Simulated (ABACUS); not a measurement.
The system is B2W.

```
CELL_PARAMETERS angstrom
3.02000 0.00000 0.00000
-1.51000 2.61540 0.00000
0.00000 0.00000 3.05000
ATOMIC_POSITIONS crystal
W 0.00000 0.00000 0.00000
B 0.66667 0.33333 0.50000
B 0.33333 0.66667 0.50000
```

* Program: ABACUS 3.10.1
* Task: single point
* Functional: PBE
* Potentials or basis: PseudoDojo NC SR 0.4.1 PBE standard
* Cutoff: 1361 eV
* Density cutoff: 5442 eV
* Basis: DZP LCAO (the cutoffs set its grid)
* k mesh: 10 × 10 × 9
* Occupations: fermi-dirac, width 0.05 eV
* Spin: no spin polarisation

On this cell: pressure 40.2 GPa; largest force under 0.003 eV/Å; band gap on the k mesh none (metal or under the smearing width).

The same run follows on a disturbed copy (atoms moved at random, drawn with an rms of 0.05 Å):

```
W B
1.0
     3.02000    0.00000    0.00000
    -1.51000    2.61540    0.00000
     0.00000    0.00000    3.05000
W B
1 2
Direct
  0.00077 0.00275 0.99415
  0.65802 0.32904 0.50565
  0.33901 0.68483 0.49488
```

What changes?

The energy (extrapolated to zero smearing) moves by +13.1 meV/atom; pressure 40.9 GPa; largest force 1.086 eV/Å; band gap on the k mesh none (metal or under the smearing width).

Forces on the atoms (eV/Å):
```
W   -0.102  0.041  0.398
B    0.181  0.980 -0.430
B   -0.079 -1.021  0.032
```

Stress tensor (GPa, compression positive):
```
35.63  0.09 -0.17
 0.09 35.43 -0.11
-0.17 -0.11 51.56
```

Caveats: the atomic orbitals were generated for these runs and aren't a published set; the basis of atomic orbitals isn't converged, which shifts pressures, moduli and gaps; the pressure on the cell as given is tens of GPa (some runs).

Cost: of two timed runs behind this (PBE single point; inputs of 3 atoms), the shorter took 9.7 s of wall time and the longer 18 s, on 4 MPI ranks of AMD EPYC 7B13 (Zen 3). Launch command: `OMP_NUM_THREADS=1 mpirun -np 4 abacus > log`. The hosts were shared with other jobs, which can slow a run.
